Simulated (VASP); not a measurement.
A run of VASP 6.6.1 is set up as follows.

The input INCAR:

```
  PREC = Accurate
  ENCUT = 450
  EDIFF = 1E-6
  ISMEAR = 0
  SIGMA = 0.02
  LREAL = False
  LASPH = True
  NELM = 60
  ALGO = Normal
  ISIF = 2
  LWAVE = False
  LCHARG = False
  GGA = PE
  NBANDS = 15
```

Contents of KPOINTS:

```
Automatic mesh
0
Gamma
  5 5 4
```

The input POSCAR:

```
TiSi
1.0
    1.8161780000     -2.1176240000      0.0000000000
    1.8161780000      2.1176240000      0.0000000000
    0.0000000000      0.0000000000      3.8039340000
Ti Si
1 1
Direct
    0.5000000000      0.5000000000      0.0000000000
    0.0000000000      0.0000000000      0.5000000000
```

Potentials or basis: VASP PAW PBE potentials, release 64 (Ti_sv_GW, Si_GW).

Command:

```console
$ cat potpaw_PBE.64/Ti_sv_GW/POTCAR potpaw_PBE.64/Si_GW/POTCAR > POTCAR
$ mpirun -np 1 vasp_std > vasp.out
```

(1) Estimate the pressure.

(2) Predict the band gap on the k mesh.

## Answers

(1) -0.5 GPa.

(2) none (metal or under the smearing width).

Caveat: the k mesh is coarse (spacing up to 0.46 Å⁻¹), so the values aren't converged; the cutoff is under 1.25 times the usual one of these potentials, so pressure, stress and relaxed cells hold a basis-set (Pulay) error.

Timing: the PBE single point behind this (2 atoms in its input) took 16 s of wall time on one MPI rank of Intel Xeon Platinum 8259CL (Skylake/Cascade Lake). The host was shared with other jobs, which can slow a run.
